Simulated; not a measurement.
# What DFT gives for KNaTe

```
Te K Na
1.0
     8.58956    0.00000    0.00000
     0.00000    5.17531    0.00000
     0.00000    0.00000    9.33954
Te K Na
4 4 4
Direct
  0.28860 0.25000 0.89340
  0.21140 0.75000 0.39340
  0.78860 0.25000 0.60660
  0.71140 0.75000 0.10660
  0.01330 0.25000 0.18470
  0.48670 0.75000 0.68470
  0.51330 0.25000 0.31530
  0.98670 0.75000 0.81530
  0.14700 0.25000 0.57510
  0.35300 0.75000 0.07510
  0.64700 0.25000 0.92490
  0.85300 0.75000 0.42490
```

Single point with PBE, no spin polarisation. Cutoff 420 eV, PAW datasets, 3×5×3 Γ-centred k mesh, fermi-dirac filling (width 0.1 eV).

(1) Give the Bader charges.

(2) Where is the largest force?

(3) Is the cell too large or too small?

(4) Describe some of the short contacts.

(5) What is the band gap?

Origin: a database entry at a rescaled volume. Caveats: no spin-orbit coupling, which can shift this gap by tenths of an eV.

## Answers

(1) Bader charges in e: K +0.76, Na +0.79, Te -1.55. In the mean Na gives up most and Te takes most.

(2) The largest is on Te1 (and as large on other atoms): 0.26 eV/Å, components (-0.26, 0.00, -0.04). It makes 177° with the line to a nearest neighbour, Na11 at 3.09 Å, pointing away from it.

(3) The pressure is 0.2 GPa (compression positive), so with the atoms held at these fractions the cell is close to zero pressure.

(4) Te–Na at 3.09 Å: least valence density 0.09 e/Å³ and ELF 0.04 there, a closed-shell (ionic or weak) contact. Te–K at 3.60 Å: least valence density 0.07 e/Å³ and ELF 0.05 there, a closed-shell (ionic or weak) contact. K–Na at 3.69 Å: least valence density 0.02 e/Å³ and ELF 0.02 there, so no covalent bond. These are pseudo-fields; inside the PAW spheres they differ from the all-electron ones.

(5) The gap is 1.94 eV, direct at the points sampled. A semilocal functional usually gives too small a gap.

The run behind this (12 atoms in its input) took 2.2 min on one thread (processor not recorded). The program was a development build.
